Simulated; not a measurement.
## TlBr with a Br vacancy — gradients around a point defect

Defect: a Br vacancy, cell charge +1, 23 atoms; a supercell of TlBr (space group Cmcm) built from a Materials Project structure (computed, not necessarily an observed phase), with all atoms left at the host's positions.

```cif
data_Tl12Br11
_symmetry_space_group_name_H-M 'Amm2'
_symmetry_Int_Tables_number 38
_cell_length_a 9.9435
_cell_length_b 13.2585
_cell_length_c 12.4445
_cell_angle_alpha 90.000
_cell_angle_beta 90.000
_cell_angle_gamma 90.000
loop_
_atom_site_label
_atom_site_type_symbol
_atom_site_symmetry_multiplicity
_atom_site_Wyckoff_symbol
_atom_site_fract_x
_atom_site_fract_y
_atom_site_fract_z
Tl1 Tl 4 c 0.2500 0.5000 0.2223
Tl3 Tl 8 f 0.2500 0.6667 0.7223
Tl7 Tl 2 b 0.5000 0.5000 0.4444
Tl8 Tl 2 a 0.0000 0.5000 0.4444
Tl9 Tl 4 e 0.5000 0.6667 0.9444
Tl10 Tl 4 d 0.0000 0.6667 0.9444
Br13 Br 2 a 0.0000 0.5000 0.6966
Br14 Br 4 e 0.5000 0.6667 0.1966
Br15 Br 4 d 0.0000 0.6667 0.1966
Br18 Br 4 c 0.2500 0.5000 0.9701
Br20 Br 8 f 0.2500 0.6667 0.4701
```

One atom of each set is listed; the run and its k-mesh use a cell of 23 atoms with edges of 9.09, 12.44, 9.94 Å.

The vacancy sits at fractional position (0.5000, 0.5000, 0.6966).

Method: Kohn–Sham DFT, PBE, plane waves and PAW, scalar-relativistic, 420 eV cutoff, Γ-centred 3×3×2 k-points, Fermi–Dirac smearing 0.01 eV, cell charge +1.

V_zz is the principal component of the electric field gradient with the largest magnitude, η = (V_xx − V_yy)/V_zz and C_Q = eQV_zz/h.

Moments used: Q(79Br) = 308.7 mb. A dash for C_Q marks nuclei without such a moment.

(1) List the sites by distance from the defect with their parameters.

Results:

(1) The run is not spin-polarised.

```json
{"site": "Tl7", "atoms alike": "1", "distance (Å)": "3.14", "to the next image (Å)": "7.31", "V_zz (10²¹ V/m²)": "17.16", "η": "0.25", "C_Q (MHz)": "–"}
{"site": "Tl3", "atoms alike": "4", "distance (Å)": "3.34", "to the next image (Å)": "7.78", "V_zz (10²¹ V/m²)": "9.93", "η": "0.37", "C_Q (MHz)": "–"}
{"site": "Tl9", "atoms alike": "2", "distance (Å)": "3.79", "to the next image (Å)": "5.42", "V_zz (10²¹ V/m²)": "3.45", "η": "0.18", "C_Q (MHz)": "–"}
{"site": "Br18", "atoms alike": "2", "distance (Å)": "4.21", "to the next image (Å)": "7.62", "V_zz (10²¹ V/m²)": "1.66", "η": "0.91", "C_Q (MHz)": "12.4"}
{"site": "Br20", "atoms alike": "4", "distance (Å)": "4.36", "to the next image (Å)": "6.11", "V_zz (10²¹ V/m²)": "-1.79", "η": "0.46", "C_Q (MHz)": "-13.4"}
{"site": "Br14", "atoms alike": "2", "distance (Å)": "4.42", "to the next image (Å)": "6.60", "V_zz (10²¹ V/m²)": "-1.40", "η": "0.92", "C_Q (MHz)": "-10.5"}
{"site": "Br13", "atoms alike": "1", "distance (Å)": "4.97", "to the next image (Å)": "4.97", "V_zz (10²¹ V/m²)": "1.71", "η": "0.96", "C_Q (MHz)": "12.8"}
{"site": "Tl8", "atoms alike": "1", "distance (Å)": "5.88", "to the next image (Å)": "5.88", "V_zz (10²¹ V/m²)": "3.47", "η": "0.73", "C_Q (MHz)": "–"}
{"site": "Tl10", "atoms alike": "2", "distance (Å)": "6.25", "to the next image (Å)": "6.25", "V_zz (10²¹ V/m²)": "3.15", "η": "0.70", "C_Q (MHz)": "–"}
{"site": "Tl1", "atoms alike": "2", "distance (Å)": "6.40", "to the next image (Å)": "7.00", "V_zz (10²¹ V/m²)": "3.31", "η": "0.80", "C_Q (MHz)": "–"}
{"site": "Br15", "atoms alike": "2", "distance (Å)": "6.65", "to the next image (Å)": "6.65", "V_zz (10²¹ V/m²)": "3.11", "η": "0.81", "C_Q (MHz)": "23.2"}
```

In the pure host the sites of Br and Tl aren't cubic and carry a gradient already, which isn't given here, so their values aren't the defect's effect alone.

The defect repeats with the cell of 23 atoms, so it feels its images. Br13, Tl8, Tl10, Tl1 and Br15 lie about as near to a second image as to the first, so V_zz and η there (zeros too) aren't those beside a lone defect. A uniform background compensates the cell's charge. Spin–orbit coupling is left out, which by the program's warning shifts gradients at and beside Tl by some per cent, and by up to a factor of two. The neighbours have not yet relaxed around the defect (largest force 0.22 eV/Å), so a real crystal will differ. Where η is near 1 the sign of V_zz means little.

Timing: the run behind this (23 atoms in its input) took 2.7 min (wall time) on one thread of Arm Neoverse V1. Command: `dft run input.yaml --threads 1 --pin off --max-ram 3072MiB --backend cpu --events-out ev --progress --plain --runs-dir out`. The machine was shared, and the program was a development build.
